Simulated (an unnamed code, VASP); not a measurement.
BaO2: VASP beside the unnamed code

```xyz
3
Lattice="-1.9190 1.9190 3.4491 1.9190 -1.9190 3.4491 1.9190 1.9190 -3.4491" Properties=species:S:1:pos:R:3 pbc="T T T"
Ba    0.0000    0.0000    0.0000
O     0.0000    0.0000    2.7018
O     0.0000    0.0000    4.1964
```

Alike in both runs: task relaxation of cell and atoms; functional PBE; dispersion D3(BJ); k mesh 10 × 10 × 10; occupations gaussian, width 0.02 eV; no spin polarisation.

|  | VASP | unnamed code |
| --- | --- | --- |
| version | VASP 6.6.1 | unnamed code |
| potentials or method | VASP PAW PBE potentials, release 64 (Ba_sv, O) | scalar-relativistic, plane waves, PAW |
| plane-wave cutoff (eV) | 600 | 420 |
| valence electrons in the cell | 22 | 22 |

```csv
,VASP,unnamed code,unnamed code less VASP
"gap on the k mesh at the Fermi level, each at its own relaxed structure (eV)",2.24,2.30,+0.066
relaxed volume (Å³/atom),16.95,16.55,-0.394
relaxed cell length with the largest relative difference (Å),4.391,4.356,-0.0346
energy change over the relaxation (meV/atom),0,-2,-1.9
```

Caveats: spin-orbit coupling is left out, which moves the levels of the heavy elements. PBE gaps usually lie below the measured ones, often by a third to a half. A k mesh can miss the band edges.

Time and hardware:

|  | VASP | unnamed code |
| --- | --- | --- |
| wall time | not given | 45 s |
| run on | 1 core | 1 thread |
| processor | Intel Xeon Platinum 8559C (Emerald Rapids) | Intel Xeon Platinum 8375C (Ice Lake) |
| launch command | `mpirun -np 1 vasp_std > vasp.out` | `dft run input.yaml --threads 1 --pin off --max-ram 2048MiB --backend cpu --events-out ev --progress --plain --runs-dir out` |

Each run was timed once on a shared host, so it is rough. The unnamed code's time covers its whole relaxation, of 9 steps. The unnamed code was a development build.
